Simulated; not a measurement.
CaAs2Pd2:

```
CELL_PARAMETERS angstrom
-2.15490 2.15490 5.11336
2.15490 -2.15490 5.11336
2.15490 2.15490 -5.11336
ATOMIC_POSITIONS crystal
Pd 0.25000 0.75000 0.50000
Pd 0.75000 0.25000 0.50000
As 0.62025 0.62025 0.00000
As 0.37975 0.37975 0.00000
Ca 0.00000 0.00000 0.00000
```

The cell is a database's computed one.

Base run:

| Property | Result |
| --- | --- |
| Program | unnamed code |
| Functional | LDA |
| Potentials or basis | built-in PAW |
| Cutoff | 420 eV (not typed: the program's choice for these potentials) |
| k mesh | 9 × 9 × 9 |
| Occupations | fermi-dirac, width 0.05 eV |
| Spin | no spin polarisation |

Its results: band gap on the k mesh none (metal or under the smearing width); pressure -5.7 GPa; largest force 0.384 eV/Å.

The run is repeated on the same cell with these changes: functional from LDA to BLYP. What comes out?

Band gap on the k mesh none (metal or under the smearing width); pressure 8.0 GPa; largest force 0.210 eV/Å.

BLYP binds less tightly than LDA, so the same cell stands under more pressure.

Caveats: the PAW data sets come from PBE, with cores solved anew for the run's functional, which leaves a small shift of forces and pressure.

Wall-clock times with 5 atoms in the input: BLYP band structure, 8 s on 2 threads of AMD EPYC 9R45 (Zen 5); LDA band structure, 14 s on 2 threads of Intel Xeon Platinum 8488C (Sapphire Rapids). This isn't a like-for-like benchmark. The hosts were shared with other jobs. The program was a development build.
